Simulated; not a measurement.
Run on PbSO3

System: PbSO3, a cell derived from the structure in space group 11 by a strain and random displacements, 10 atoms in the cell.

Input (lattice in Å, positions in fractions of it; a bare `kind: paw` takes the build's default datasets)
```yaml
crystal:
  lattice:
    - [4.338241, 0.056969, -0.045097]
    - [0.06744, 5.216402, 0.016419]
    - [-1.786484, -0.003718, 6.08929]
  atoms:
    - { symbol: Pb, position: [0.116419, 0.094454, 0.351077] }
    - { symbol: Pb, position: [0.829759, 0.600798, 0.784714] }
    - { symbol: S, position: [0.557401, 0.599159, 0.229624] }
    - { symbol: S, position: [0.388872, 0.075589, 0.884465] }
    - { symbol: O, position: [0.20063, 0.604091, 0.203569] }
    - { symbol: O, position: [0.73419, 0.092827, 0.915432] }
    - { symbol: O, position: [0.658247, 0.37806, 0.388206] }
    - { symbol: O, position: [0.260007, 0.872105, 0.740456] }
    - { symbol: O, position: [0.258109, 0.329174, 0.735895] }
    - { symbol: O, position: [0.679171, 0.815952, 0.38468] }
kpoints:
  mp_grid: { grid: [3, 2, 2] }
hamiltonian:
  xc: pbe
  pseudopotentials: { kind: paw }
scf:
  occupations: { method: fermi_dirac, width: 0.15 }
output:
  forces: true
  stress: true
basis:
  ecutwfc: 370
```

The calculation used PBE, plane waves, PAW datasets (generated soft set 1).

What the run gave

| Property | Result |
| --- | --- |
| Pressure | 176.1 kbar |
| Largest force | 7.949 eV/Å on S4 |
| Smearing term TS | 0.0 meV/atom |
| Valence electrons | 76 |
| Irreducible k-points | 8 |
| CPU time | about 6 core-seconds on a shared host |

| atom | Fx (eV/Å) | Fy (eV/Å) | Fz (eV/Å) |
| --- | --- | --- | --- |
| Pb1 | 0.260 | 0.357 | -0.391 |
| Pb2 | -0.362 | -0.782 | 0.088 |
| S3 | -0.030 | -0.433 | -0.851 |
| S4 | -2.659 | 6.274 | 4.094 |
| O5 | -1.731 | 0.390 | -1.105 |
| O6 | 3.574 | -0.225 | 0.362 |
| O7 | 0.983 | -2.411 | 0.873 |
| O8 | -0.781 | -4.644 | -4.230 |
| O9 | 0.229 | -0.816 | 0.151 |
| O10 | 0.515 | 2.291 | 1.008 |

Stress tensor in GPa, compression positive:
```
20.27  0.43  4.82
 0.43 19.88  4.86
 4.82  4.86 12.70
```

The stress includes the program's correction for the finite plane-wave basis.

The k-mesh is coarse, so these values belong to this mesh and can lie far from the converged ones. The cutoff lies below the one recommended for these datasets. Spin–orbit coupling is left out, which matters for 6p elements such as Tl, Pb and Bi.
